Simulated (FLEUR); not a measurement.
# Cu3N (Pm-3m) in FLEUR: convergence with k mesh

Aim: find how far k mesh must go before the results for Cu3N settle, at LDA. This setting moves, with any that are tied to it; all else stays.

Program: FLEUR MaX-R8.1 (later development tree). These are calculated values, not measurements. Logs are shortened: lines on timing, memory, paths and dates and some standing lists are left out, and cuts for length are marked.

## Step 1: The structure

It takes space group Pm-3m (No. 221, cubic). The conventional cell has a = 3.807 Å, b = 3.807 Å, c = 3.807 Å, α = 90.00°, β = 90.00°, γ = 90.00°. Cu (site symmetry 4/mmm) is surrounded by 2 N at 1.90 Å. N (site symmetry m-3m) has 6 Cu at 1.90 Å as nearest neighbours.

## Step 2: With k mesh 2 × 2 × 2

File inp.xml:

```xml
<?xml version="1.0" encoding="UTF-8" standalone="no"?>
<fleurInput fleurInputVersion="0.39">
   <comment>
      Cu3N                                                                                                
   </comment>
   <calculationSetup>
      <cutoffs Kmax="4.9" Gmax="15.2" GmaxXC="15.2" numbands="0"/>
      <scfLoop itmax="60" minDistance="0.00001" maxIterBroyd="15" imix="Anderson" alpha="0.05" precondParam="0.0" spinf="2.0" sdNocoIR="T"/>
      <coreElectrons ctail="T" frcor="F" kcrel="0" coretail_lmax="0"/>
      <xcFunctional name="vwn" relativisticCorrections="F"/>
      <magnetism jspins="1"/>
      <soc l_soc="F" theta="0.0" phi="0.0" spav="F"/>
      <expertModes spex="0" secvar="F"/>
      <geometryOptimization l_f="T" forcealpha="1.0" forcemix="BFGS" epsdisp="0.0005" epsforce="0.0002"/>
      <ldaU l_linMix="F" mixParam="0.05" spinf="1.0"/>
   </calculationSetup>
   <cell>
      <bzIntegration valenceElectrons="62.0" mode="hist" fermiSmearingEnergy="0.00183747">
         <kPointListSelection listName="default-1"/>
         <!-- k-points included here -->
         <xi:include xmlns:xi="http://www.w3.org/2001/XInclude" href="kpts.xml"> </xi:include>
      </bzIntegration>
      <!-- symmetry operations included here -->
      <xi:include xmlns:xi="http://www.w3.org/2001/XInclude" href="sym.xml"> </xi:include>
      <bulkLattice scale="1.0">
         <bravaisMatrix>
            <row-1>    7.1941873563521996     0.0000000000000000     0.0000000000000000</row-1>
            <row-2>    0.0000000000000000     7.1941873563521996     0.0000000000000000</row-2>
            <row-3>    0.0000000000000000     0.0000000000000000     7.1941873563521996</row-3>
         </bravaisMatrix>
      </bulkLattice>
   </cell>
   <atomSpecies>
      <species name="Copper (Cu)" element="Cu" atomicNumber="29">
         <mtSphere radius="1.87" gridPoints="625" logIncrement="0.019"/>
         <atomicCutoffs lmax="8" lnonsphr="6"/>
         <electronConfig flipSpins="F">
            <coreConfig>(1s1/2) (2s1/2) (2p1/2) (2p3/2)</coreConfig>
            <valenceConfig>(3s1/2) (3p1/2) (3p3/2) (4s1/2) (3d3/2) (3d5/2)</valenceConfig>
            <stateOccupation state="(4s1/2)" spinUp="0.500000" spinDown="0.500000"/>
         </electronConfig>
         <energyParameters s="4" p="4" d="3" f="4"/>
         <lo type="SCLO" l="0" n="3" eDeriv="0"/>
         <lo type="SCLO" l="1" n="3" eDeriv="0"/>
         <lo type="SCLO" l="1" n="3" eDeriv="1"/>
         <lo type="SCLO" l="2" n="3" eDeriv="2"/>
         <lo type="SCLO" l="3" n="4" eDeriv="2"/>
      </species>
      <species name="Nitrogen (N)" element="N" atomicNumber="7">
         <mtSphere radius="1.43" gridPoints="477" logIncrement="0.022"/>
         <atomicCutoffs lmax="8" lnonsphr="6"/>
         <electronConfig flipSpins="F">
            <coreConfig>(1s1/2)</coreConfig>
            <valenceConfig>(2s1/2) (2p1/2) (2p3/2)</valenceConfig>
            <stateOccupation state="(2p1/2)" spinUp="0.500000" spinDown="0.500000"/>
            <stateOccupation state="(2p3/2)" spinUp="1.000000" spinDown="1.000000"/>
         </electronConfig>
         <energyParameters s="2" p="2" d="3" f="4"/>
         <lo type="SCLO" l="0" n="2" eDeriv="2"/>
         <lo type="SCLO" l="1" n="2" eDeriv="2"/>
         <lo type="SCLO" l="2" n="3" eDeriv="2"/>
      </species>
   </atomSpecies>
   <atomGroups>
      <atomGroup species="Copper (Cu)">
         <relPos label="                   1">.0000000000 .0000000000 1.000/2.000</relPos>
         <relPos label="                   2">.0000000000 1.000/2.000 .0000000000</relPos>
         <relPos label="                   3">1.000/2.000 .0000000000 .0000000000</relPos>
         <force calculate="T" relaxXYZ="TTT"/>
      </atomGroup>
      <atomGroup species="Nitrogen (N)">
         <relPos label="                   4">.0000000000 .0000000000 .0000000000</relPos>
         <force calculate="T" relaxXYZ="TTT"/>
      </atomGroup>
   </atomGroups>
   <output dos="F" band="F" slice="F">
      <checks vchk="F" cdinf="F"/>
      <bandDOS minEnergy="-.5*Htr" maxEnergy="0.5*Htr" sigma="0.015" storeEVData="T"/>
      <vacuumDOS vacdos="F" integ="F" star="F" nstars="0" locx1="0.0" locy1="0.0" locx2="0.0" locy2="0.0" nstm="0" tworkf="0.0"/>
      <unfoldingBand unfoldBand="F" supercellX="1" supercellY="1" supercellZ="1"/>
      <plotting iplot="0" polar="F">
         <plot TwoD="T" vec1="  1.0  0.0  0.0" vec2="  0.0  1.0  0.0" vec3="  0.0  0.0  1.0" zero="  0.0  0.0  0.0" file="plot"/>
      </plotting>
      <chargeDensitySlicing numkpt="0" minEigenval="0.0" maxEigenval="0.0" nnne="0" pallst="F"/>
      <specialOutput eonly="F"/>
      <moessbauerParams electricFieldGradient="T" isomerShift="T" coreHyperfine="T" valenceHyperfine="T"/>
      <magneticCircularDichroism mcd="F" energyLo="-10.0" energyUp="0.0"/>
   </output>
  <!-- We include the file relax.xml here to enable relaxations (see documentation) -->
  <xi:include xmlns:xi="http://www.w3.org/2001/XInclude" href="relax.xml"> <xi:fallback/> </xi:include>
</fleurInput>
```

File crystal.txt:

```
Cu3N
&input cartesian=F /
3.8070000000  0.0000000000  0.0000000000
0.0000000000  3.8070000000  0.0000000000
0.0000000000  0.0000000000  3.8070000000
1.8897261246
1.0 1.0 1.0

4
29 0.0000000000  0.0000000000  0.5000000000
29 0.0000000000  0.5000000000  0.0000000000
29 0.5000000000  0.0000000000  0.0000000000
7 0.0000000000  0.0000000000  0.0000000000

&kpt div1=2 div2=2 div3=2 gamma=T /
```

Potentials or basis: all-electron, FLAPW.

Launch:

```console
inpgen -f crystal.txt -profile fastHighL
# inp.xml edited to the form shown
fleur_MPI
```

What it wrote:

```text
Welcome to FLEUR        (www.flapw.de)
      MaX-Release 8.1          (www.max-centre.eu)

 ========== k-point set info ==========
 Selected k-point list: default-1
 k-point list type: mesh
 2 x 2 x 2
 Number of k points: 4

 ------------Calculation Setup---------------------------
 Number of MPI-tasks      :            1
 Number of PE/node        :            1
 Number of OMP-threads    :            1
 Most efficient MPI parallelization for:
           1           2           4
 Additional eigenvalue parallelization possible
 Number of basis functions:          896
 Approximate size of matrices (H+S) per k-point:         0.012 GB
 --------------------------------------------------------
 Iteration:     1   Distance:      40.06766422 me/bohr^3
 Iteration:     2   Distance:      26.69238878 me/bohr^3
 Iteration:     3   Distance:      13.15825612 me/bohr^3
 Iteration:     4   Distance:      10.72196222 me/bohr^3
 Iteration:     5   Distance:       7.12918945 me/bohr^3
 Iteration:     6   Distance:       7.53107583 me/bohr^3
 Iteration:     7   Distance:       2.91400271 me/bohr^3
 Iteration:     8   Distance:       3.35303070 me/bohr^3
 Iteration:     9   Distance:       0.42681281 me/bohr^3
 Iteration:    10   Distance:       0.40349611 me/bohr^3
 Iteration:    11   Distance:       0.05908903 me/bohr^3
 Iteration:    12   Distance:       0.11166000 me/bohr^3
 Iteration:    13   Distance:       0.01131253 me/bohr^3
 Iteration:    14   Distance:       0.01689813 me/bohr^3
 Iteration:    15   Distance:       0.00028865 me/bohr^3
 Iteration:    16   Distance:       0.00024071 me/bohr^3
 Iteration:    17   Distance:       0.00020395 me/bohr^3
 Iteration:    18   Distance:       0.00010639 me/bohr^3
 Iteration:    19   Distance:       0.00002426 me/bohr^3
 Iteration:    20   Distance:       0.00000301 me/bohr^3

 ********************************************************************
 Run finished successfully
 Stop message:
   Structural relaxation: Done
 ********************************************************************
```

It took 39 s on 1 thread of Arm Neoverse V1, shared host; peak memory 0.07 GiB.

Results:

```
Free energy                                           : -136377.7840 eV
Valence electrons inside the program's atomic spheres : Cu 17.06; N 3.40 (radii Cu 1.87, N 1.43 bohr)
```

## Step 3: With k mesh 3 × 3 × 3

inp.xml is that of step 2.

Changes to crystal.txt since step 2:

```diff
@@ -14,2 +14,2 @@
 
-&kpt div1=2 div2=2 div3=2 gamma=T /
+&kpt div1=3 div2=3 div3=3 gamma=T /
```

Potentials or basis: all-electron, FLAPW.

Launch:

```console
inpgen -f crystal.txt -profile fastHighL
# inp.xml edited to the form shown
fleur_MPI
```

It took 34 s on 1 thread of Arm Neoverse V1, shared host; peak memory 0.07 GiB.

Results:

| Property | Result |
| --- | --- |
| Free energy | -136378.9531 eV |
| Band gap on the k mesh | 1.66 eV, indirect (least direct gap 2.85 eV) |
| Valence electrons inside the program's atomic spheres | Cu 17.06; N 3.38 (radii Cu 1.87, N 1.43 bohr) |

## Step 4: With k mesh 4 × 4 × 4

inp.xml is that of step 3.

Changes to crystal.txt since step 3:

```diff
@@ -14,2 +14,2 @@
 
-&kpt div1=3 div2=3 div3=3 gamma=T /
+&kpt div1=4 div2=4 div3=4 gamma=T /
```

Launch:

```console
inpgen -f crystal.txt -profile fastHighL
# inp.xml edited to the form shown
fleur_MPI
```

Wall time 77 s (1 thread of Arm Neoverse V1, shared host); peak memory 0.08 GiB.

What came out:

- Free energy: -136378.8104 eV
- Band gap on the k mesh: 0.16 eV, indirect (least direct gap 0.68 eV)
- Valence electrons inside the program's atomic spheres: Cu 17.07; N 3.38 (radii Cu 1.87, N 1.43 bohr)

## Step 5: With k mesh 5 × 5 × 5

inp.xml is that of step 4.

Changes to crystal.txt since step 4:

```diff
@@ -14,2 +14,2 @@
 
-&kpt div1=4 div2=4 div3=4 gamma=T /
+&kpt div1=5 div2=5 div3=5 gamma=T /
```

Launch:

```console
inpgen -f crystal.txt -profile fastHighL
# inp.xml edited to the form shown
fleur_MPI
```

It took 71 s on 1 thread of Arm Neoverse V1, shared host; peak memory 0.07 GiB.

Results:

* Free energy: -136378.8853 eV
* Band gap on the k mesh: 1.43 eV, indirect (least direct gap 1.79 eV)
* Valence electrons inside the program's atomic spheres: Cu 17.07; N 3.38 (radii Cu 1.87, N 1.43 bohr)

## Step 6: With k mesh 6 × 6 × 6

inp.xml is that of step 5.

Changes to crystal.txt since step 5:

```diff
@@ -14,2 +14,2 @@
 
-&kpt div1=5 div2=5 div3=5 gamma=T /
+&kpt div1=6 div2=6 div3=6 gamma=T /
```

Potentials or basis: all-electron, FLAPW.

Launch:

```console
inpgen -f crystal.txt -profile fastHighL
# inp.xml edited to the form shown
fleur_MPI
```

Wall time 2.3 min (1 thread of Arm Neoverse V1, shared host); peak memory 0.08 GiB.

Results:

```
Free energy                                           : -136378.8616 eV
Band gap on the k mesh                                : 0.18 eV, indirect (least direct gap 0.71 eV)
Valence electrons inside the program's atomic spheres : Cu 17.07; N 3.38 (radii Cu 1.87, N 1.43 bohr)
```

## Step 7: With k mesh 7 × 7 × 7

inp.xml is that of step 6.

Changes to crystal.txt since step 6:

```diff
@@ -14,2 +14,2 @@
 
-&kpt div1=6 div2=6 div3=6 gamma=T /
+&kpt div1=7 div2=7 div3=7 gamma=T /
```

Launch:

```console
inpgen -f crystal.txt -profile fastHighL
# inp.xml edited to the form shown
fleur_MPI
```

Run time: 2.2 min. Hardware: 1 thread of Arm Neoverse V1, shared host; peak memory 0.08 GiB.

What came out:

* Free energy: -136378.8740 eV
* Band gap on the k mesh: 0.99 eV, indirect (least direct gap 1.36 eV)
* Valence electrons inside the program's atomic spheres: Cu 17.07; N 3.38 (radii Cu 1.87, N 1.43 bohr)

## Step 8: With k mesh 9 × 9 × 9

inp.xml is that of step 7.

Changes to crystal.txt since step 7:

```diff
@@ -14,2 +14,2 @@
 
-&kpt div1=7 div2=7 div3=7 gamma=T /
+&kpt div1=9 div2=9 div3=9 gamma=T /
```

Launch:

```console
inpgen -f crystal.txt -profile fastHighL
# inp.xml edited to the form shown
fleur_MPI
```

It took 3.9 min on 1 thread of Arm Neoverse V1, shared host; peak memory 0.08 GiB.

What came out:

```yaml
Free_energy: -136378.8717 eV
Band_gap_on_the_k_mesh: 0.72 eV, indirect (least direct gap 1.12 eV)
Valence_electrons_inside_the_program's_atomic_spheres: Cu 17.07; N 3.38 (radii Cu 1.87, N 1.43 bohr)
```

## Step 9: With k mesh 10 × 10 × 10

inp.xml is that of step 8.

Changes to crystal.txt since step 8:

```diff
@@ -14,2 +14,2 @@
 
-&kpt div1=9 div2=9 div3=9 gamma=T /
+&kpt div1=10 div2=10 div3=10 gamma=T /
```

Potentials or basis: all-electron, FLAPW.

Launch:

```console
inpgen -f crystal.txt -profile fastHighL
# inp.xml edited to the form shown
fleur_MPI
```

Run time: 6.4 min. Hardware: 1 thread of Arm Neoverse V1, shared host; peak memory 0.09 GiB.

Results:

* Free energy: -136378.8694 eV
* Band gap on the k mesh: 0.19 eV, indirect (least direct gap 0.71 eV)
* Valence electrons inside the program's atomic spheres: Cu 17.07; N 3.38 (radii Cu 1.87, N 1.43 bohr)

## Step 10: Result

| k mesh | energy less the tightest run, at zero smearing (meV/atom) | gap on the mesh (eV) | SCF cycles | CPU time (s) | peak memory (GiB) |
| --- | --- | --- | --- | --- | --- |
| 2 × 2 × 2 | 277.05 | - | 21 | 39 | 0.07 |
| 3 × 3 × 3 | -21.02 | 1.660 | 19 | 34 | 0.07 |
| 4 × 4 × 4 | 15.21 | 0.162 | 20 | 77 | 0.08 |
| 5 × 5 × 5 | -4.06 | 1.431 | 19 | 71 | 0.07 |
| 6 × 6 × 6 | 2.07 | 0.180 | 20 | 140 | 0.08 |
| 7 × 7 × 7 | -1.26 | 0.987 | 19 | 130 | 0.08 |
| 9 × 9 × 9 | -0.68 | 0.721 | 19 | 230 | 0.08 |
| 10 × 10 × 10 | 0.00 | 0.186 | 19 | 380 | 0.09 |

Against the tightest run, the energy stays within 1 meV/atom from 9 × 9 × 9 on. Not settled before the last step: the gap on the mesh (to 0.01 eV). Meshes of other sizes hit other points, so gaps and Fermi surfaces needn't settle smoothly. The tightest run that finished is the yardstick and may itself not be fully converged.
